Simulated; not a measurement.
Bi: equation of state with r2SCAN

Crystal: Bi.

```xyz
2
Lattice="3.4886 -3.1326 0.0000 3.4886 3.1326 0.0000 -1.2602 0.0000 3.1136" Properties=species:S:1:pos:R:3 pbc="T T T"
Bi    4.1738    0.0000    2.6695
Bi    1.5432    0.0000    0.4440
```

This isn't the form of Bi at room conditions, which is rhombohedral.

- Program: an electronic-structure code
- Task: equation of state
- Functional: r2SCAN
- Potentials or basis: all-electron LAPW, scalar-relativistic
- Basis error allowed: 0.001 eV/atom
- k mesh: 6 × 6 × 9
- Occupations: fermi-dirac, width 0.05 eV
- Spin: no spin polarisation

- Equilibrium volume: 33.48 Å³/atom
- Bulk modulus at fixed shape and positions: 53 GPa
- Pressure derivative of the bulk modulus: 4.7

Energy against volume, from the lowest point:
```csv
volume (Å³/atom),energy (meV/atom)
31.984,11.87
32.665,3.32
33.345,0.00
34.026,1.30
34.706,6.77
35.387,15.90
36.067,28.34
```

All runs of the series together: 5.5 min on 1 thread of Arm Neoverse V1 (shared host).

Caveat: the cell was scaled at fixed shape and fractional positions, which overstates the stiffness of a crystal with free parameters, most of all of layers and chains.
